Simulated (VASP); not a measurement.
# MgTe, response to an epitaxial strain: which settings are enough?

MgTe, F-43m (no. 216), 8 atoms in the cell. PBE, relaxations at fixed in-plane lattice; PAW potentials Te, Mg (PBE set). VASP 6.6.1.

Wanted: D ln c / d ln a, c relaxed at each in-plane lattice within 0.03 d ln c / d ln a; biaxial modulus within 3 %.

The series start from Cutoff ENCUT (eV): 300; k mesh: 4 × 4 × 4; EDIFFG: -0.002; Largest in-plane strain: 0.02. Each series keeps the choices made before it, and each single choice may use up half of a tolerance. Times cover all steps of a run.

## Cutoff ENCUT (eV)

| Cutoff ENCUT (eV) | D ln c / d ln a, c relaxed at each in-plane lattice (d ln c / d ln a) | Biaxial modulus (GPa) | Time (s) |
|---|---|---|---|
| 200 | -1.312 | 35.55 | 146 |
| 250 | -1.311 | 35.53 | 168 |
| 300 | -1.312 | 35.51 | 229 |
| 350 (reference) | -1.312 | 35.53 | 258 |

## k mesh

| k mesh | D ln c / d ln a, c relaxed at each in-plane lattice (d ln c / d ln a) | Biaxial modulus (GPa) |
|---|---|---|
| 2 × 2 × 2 | -1.276 | 37.37 |
| 3 × 3 × 3 | -1.309 | 35.75 |
| 4 × 4 × 4 | -1.312 | 35.55 |
| 5 × 5 × 5 (reference) | -1.313 | 35.54 |

## EDIFFG

| EDIFFG | D ln c / d ln a, c relaxed at each in-plane lattice (d ln c / d ln a) | Biaxial modulus (GPa) |
|---|---|---|
| -0.05 | -1.296 | 35.89 |
| -0.02 | -1.280 | 36.52 |
| -0.01 | -1.306 | 35.81 |
| -0.005 | -1.304 | 35.88 |
| -0.002 | -1.309 | 35.75 |
| -0.0005 (reference) | -1.315 | 35.57 |

## Largest in-plane strain

| Largest in-plane strain | D ln c / d ln a, c relaxed at each in-plane lattice (d ln c / d ln a) | Biaxial modulus (GPa) |
|---|---|---|
| 0.03 | -1.309 | 35.99 |
| 0.02 | -1.306 | 35.81 |
| 0.01 | -1.312 | 35.41 |
| 0.005 (reference) | -1.304 | 35.61 |

## Question

The rows run from the loosest to the tightest. For each series: choose the loosest value from which every tighter one stays within half of the tolerance.

## Answer

- Cutoff ENCUT (eV): 200
- k mesh: 3 × 3 × 3
- EDIFFG: -0.01
- Largest in-plane strain: 0.03

## All choices together

| Input | D ln c / d ln a, c relaxed at each in-plane lattice (d ln c / d ln a) | Biaxial modulus (GPa) | Time (s) |
|---|---|---|---|
| only the atoms relax, so c stays (naive) | 0.000 | 73.69 | 130 |
| chosen settings | -1.309 | 35.99 | 105 |
| reference settings throughout | -1.309 | 35.47 | 247 |

The tolerance is met.

## The input

INCAR.step1:
```
SYSTEM = MgTe
  PREC = Accurate
  ENCUT = 200
  EDIFF = 1E-8
  ISMEAR = 0
  SIGMA = 0.05
  LREAL = .FALSE.
  LASPH = .TRUE.
  NELM = 100
  ALGO = Normal
  LWAVE = .FALSE.
  LCHARG = .FALSE.
  IBRION = 2
  NSW = 60
  ISIF = 3
  EDIFFG = -0.002
  POTIM = 0.5
  KPAR = 2
```

INCAR.step2, as INCAR.step1 but for:
```
- EDIFFG = -0.002
+ EDIFFG = -0.01
+ LATTICE_CONSTRAINTS = .FALSE. .FALSE. .TRUE.
```

KPOINTS:
```
Automatic mesh
0
Gamma
  3 3 3
  0 0 0
```

POSCAR.step1:
```
MgTe
1.0
    6.4639976500      0.0000000000      0.0000000000
    0.0000000000      6.4639976500      0.0000000000
    0.0000000000      0.0000000000      6.4639976500
Te Mg
4 4
Direct
    0.2500000000      0.2500000000      0.7500000000
    0.2500000000      0.7500000000      0.2500000000
    0.7500000000      0.2500000000      0.2500000000
    0.7500000000      0.7500000000      0.7500000000
    0.0000000000      0.0000000000      0.0000000000
    0.0000000000      0.5000000000      0.5000000000
    0.5000000000      0.0000000000      0.5000000000
    0.5000000000      0.5000000000      0.0000000000
```

POSCAR.step2:
```
MgTe
1.0
    6.5049066970      0.0000000000      0.0000000000
    0.0000000000      6.5049066970      0.0000000000
    0.0000000000      0.0000000000      6.5049066970
Te Mg
4 4
Direct
    0.2500000000      0.2500000000      0.7500000000
    0.2500000000      0.7500000000      0.2500000000
    0.7500000000      0.2500000000      0.2500000000
    0.7500000000      0.7500000000      0.7500000000
    0.0000000000      0.0000000000      0.0000000000
    0.0000000000      0.5000000000      0.5000000000
    0.5000000000      0.0000000000      0.5000000000
    0.5000000000      0.5000000000      0.0000000000
```

POSCAR.step4:
```
MgTe
1.0
    6.3097594961      0.0000000000      0.0000000000
    0.0000000000      6.3097594961      0.0000000000
    0.0000000000      0.0000000000      6.5049066970
Te Mg
4 4
Direct
    0.2500000000      0.2500000000      0.7500000000
    0.2500000000      0.7500000000      0.2500000000
    0.7500000000      0.2500000000      0.2500000000
    0.7500000000      0.7500000000      0.7500000000
    0.0000000000      0.0000000000      0.0000000000
    0.0000000000      0.5000000000      0.5000000000
    0.5000000000      0.0000000000      0.5000000000
    0.5000000000      0.5000000000      0.0000000000
```

POSCAR.step6:
```
MgTe
1.0
    6.4073330965      0.0000000000      0.0000000000
    0.0000000000      6.4073330965      0.0000000000
    0.0000000000      0.0000000000      6.5049066970
Te Mg
4 4
Direct
    0.2500000000      0.2500000000      0.7500000000
    0.2500000000      0.7500000000      0.2500000000
    0.7500000000      0.2500000000      0.2500000000
    0.7500000000      0.7500000000      0.7500000000
    0.0000000000      0.0000000000      0.0000000000
    0.0000000000      0.5000000000      0.5000000000
    0.5000000000      0.0000000000      0.5000000000
    0.5000000000      0.5000000000      0.0000000000
```

POSCAR.step8:
```
MgTe
1.0
    6.6024802974      0.0000000000      0.0000000000
    0.0000000000      6.6024802974      0.0000000000
    0.0000000000      0.0000000000      6.5049066970
Te Mg
4 4
Direct
    0.2500000000      0.2500000000      0.7500000000
    0.2500000000      0.7500000000      0.2500000000
    0.7500000000      0.2500000000      0.2500000000
    0.7500000000      0.7500000000      0.7500000000
    0.0000000000      0.0000000000      0.0000000000
    0.0000000000      0.5000000000      0.5000000000
    0.5000000000      0.0000000000      0.5000000000
    0.5000000000      0.5000000000      0.0000000000
```

POSCAR.step10:
```
MgTe
1.0
    6.7000538979      0.0000000000      0.0000000000
    0.0000000000      6.7000538979      0.0000000000
    0.0000000000      0.0000000000      6.5049066970
Te Mg
4 4
Direct
    0.2500000000      0.2500000000      0.7500000000
    0.2500000000      0.7500000000      0.2500000000
    0.7500000000      0.2500000000      0.2500000000
    0.7500000000      0.7500000000      0.7500000000
    0.0000000000      0.0000000000      0.0000000000
    0.0000000000      0.5000000000      0.5000000000
    0.5000000000      0.0000000000      0.5000000000
    0.5000000000      0.5000000000      0.0000000000
```

Commands (each step's output is kept before the next begins):
```
cat potpaw_PBE.64/Te/POTCAR potpaw_PBE.64/Mg/POTCAR > POTCAR
cp INCAR.step1 INCAR
cp POSCAR.step1 POSCAR
mpirun -np 4 vasp_std > vasp.out
# POSCAR: the relaxed cell with a and b scaled by 1
cp INCAR.step2 INCAR
cp POSCAR.step2 POSCAR
mpirun -np 4 vasp_std > vasp.out
cp CONTCAR POSCAR
mpirun -np 4 vasp_std > vasp.out
# POSCAR: the relaxed cell with a and b scaled by 0.97
cp POSCAR.step4 POSCAR
mpirun -np 4 vasp_std > vasp.out
cp CONTCAR POSCAR
mpirun -np 4 vasp_std > vasp.out
# POSCAR: the relaxed cell with a and b scaled by 0.985
cp POSCAR.step6 POSCAR
mpirun -np 4 vasp_std > vasp.out
cp CONTCAR POSCAR
mpirun -np 4 vasp_std > vasp.out
# POSCAR: the relaxed cell with a and b scaled by 1.015
cp POSCAR.step8 POSCAR
mpirun -np 4 vasp_std > vasp.out
cp CONTCAR POSCAR
mpirun -np 4 vasp_std > vasp.out
# POSCAR: the relaxed cell with a and b scaled by 1.03
cp POSCAR.step10 POSCAR
mpirun -np 4 vasp_std > vasp.out
cp CONTCAR POSCAR
mpirun -np 4 vasp_std > vasp.out
```

The chosen input took VASP 6.6.1 105 s on 4 cores (Intel Xeon Platinum 8488C (Sapphire Rapids)), a shared host.

## An input that fails: the whole cell relaxes, so the strain is gone

It runs to its end, but against the unchanged starting input it is off by 1.311 d ln c / d ln a in the D ln c / d ln a, c relaxed at each in-plane lattice, 100 % in the biaxial modulus.

Changes against the starting input:
```
(steps 2 and 3 and 4 and 5 and 6 and 7 and 8 and 9 and 10 and 11)
- LATTICE_CONSTRAINTS = .FALSE. .FALSE. .TRUE.
```
